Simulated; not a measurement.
# NiO2: tests of the settings

The task here is to estimate one member of a computed series from the others.

Program: an electronic-structure code. Level of theory: DFT r2SCAN, scalar-relativistic, plane waves, PAW for the base; runs at other levels say so in their headings and inputs. These are calculated values, not measurements.

1 further run of the same task is left out (set aside as unsound or not needed). Runs told in other sessions of the task aren't counted.

### The system as given

Symmetry: C2/m, No. 12, monoclinic system. The conventional cell has a = 4.875 Å, b = 2.814 Å, c = 4.802 Å, α = 90.00°, β = 109.55°, γ = 90.00°. Ni (site symmetry 2/m) is surrounded by 6 O at 1.92 to 1.95 Å. Around O (site symmetry m) lie 3 Ni at 1.92 to 1.95 Å.

Cell or atoms stand a little off a more symmetric structure (R-3m at a tolerance of 0.3 Å), so results at this geometry aren't those of that ideal crystal.

As a file:

```
Ni O
1.0
     2.43770   -1.40705    0.00000
     2.43770    1.40705    0.00000
    -1.60732    0.00000    4.52531
Ni O
1 2
Direct
  0.00000 0.00000 0.00000
  0.73800 0.73800 0.23100
  0.26200 0.26200 0.76900
```

The structure comes from the Crystallography Open Database; it is used as listed.

### The base input

Input file input.yaml:

```yaml
crystal:
  lattice:
    - [2.4377, -1.40705, 0.0]
    - [2.4377, 1.40705, 0.0]
    - [-1.60732, 0.0, 4.52531]
  atoms:
    - { symbol: Ni, position: [0.0, 0.0, 0.0] }
    - { symbol: O, position: [0.738, 0.738, 0.231] }
    - { symbol: O, position: [0.262, 0.262, 0.769] }
basis:
  ecutwfc: 500
kpoints:
  mp_grid: { grid: [12, 12, 6] }
hamiltonian:
  xc: r2scan
scf:
  occupations: { method: gaussian, width: 0.02 }
output:
  forces: true
  stress: true
  eigenvalues: true
  populations: true
```

It was run beforehand and gave: -2326.5355 eV/atom at zero smearing, pressure -18.41 GPa, largest force 2.226 eV/Å, gap on the mesh 1.15 eV, in 9 SCF cycles and 42 s.

The first run:

Input file input.yaml:

```yaml
crystal:
  lattice:
    - [2.4377, -1.40705, 0.0]
    - [2.4377, 1.40705, 0.0]
    - [-1.60732, 0.0, 4.52531]
  atoms:
    - { symbol: Ni, position: [0.0, 0.0, 0.0] }
    - { symbol: O, position: [0.738, 0.738, 0.231] }
    - { symbol: O, position: [0.262, 0.262, 0.769] }
basis:
  ecutwfc: 420
kpoints:
  mp_grid: { grid: [12, 12, 6] }
hamiltonian:
  xc: lda
scf:
  occupations: { method: gaussian, width: 0.02 }
output:
  forces: true
  stress: true
  eigenvalues: true
  write_density: true
  write_potential: true
  elf: true
  volumetric_format: npy
relax:
  adjacent_minimum: "off"
  f_tol: 0.01
  max_steps: 60
  cell: { stress_tol: 0.05 }
```

Launch:

```bash
$ dft run input.yaml --threads 1 --pin off --max-ram 2560MiB --backend cpu --events-out ev --progress --plain --runs-dir out
```

Steps of the session up to this table: Relaxation, functional: LDA; Relaxing with functional PBEsol; Relaxation, functional: PBE; Relaxing with functional r2SCAN.

One of the session's tables, all rows but one given; the rest of the session is left out.

It belongs to the step «What the functional of a full relaxation changes». 

```
functional  a (Å)  c (Å)   α (°)   β (°)  volume (Å³/atom)
       LDA  2.762  4.586  107.52  107.52              9.47
    PBEsol      ?      ?       ?       ?                 ?
       PBE  2.821  5.551  104.63  104.63             12.20
    r2SCAN  2.776  4.881  106.44  106.44             10.27
```

Estimate the missing values for PBEsol.

**Answer.** a (Å): 2.785; c (Å): 5.117; α (°): 105.75; β (°): 105.75; volume (Å³/atom): 10.88. In the column «a (Å)» it lies between r2SCAN (2.776) and PBE (2.821).

Caveats from the session: The reported cell holds thermal expansion and zero-point motion, which these runs lack, so a slightly small volume is expected. Layers here are held mostly by dispersion, which this level lacks, so their spacing and the stiffness across them are unreliable there.

Wall times with 3 atoms in the input, where recorded: r2SCAN single point, 43 s; LDA cell relaxation, 4.1 min; r2SCAN cell relaxation, 5.3 min; PBEsol cell relaxation, 6.6 min; PBE cell relaxation, 11 min. They ran on one thread of AMD EPYC (Zen 3) or Intel Xeon at 2.5 GHz (Skylake/Cascade Lake). Each time covers all that its run computed. The hosts were shared, and the program was a development build.
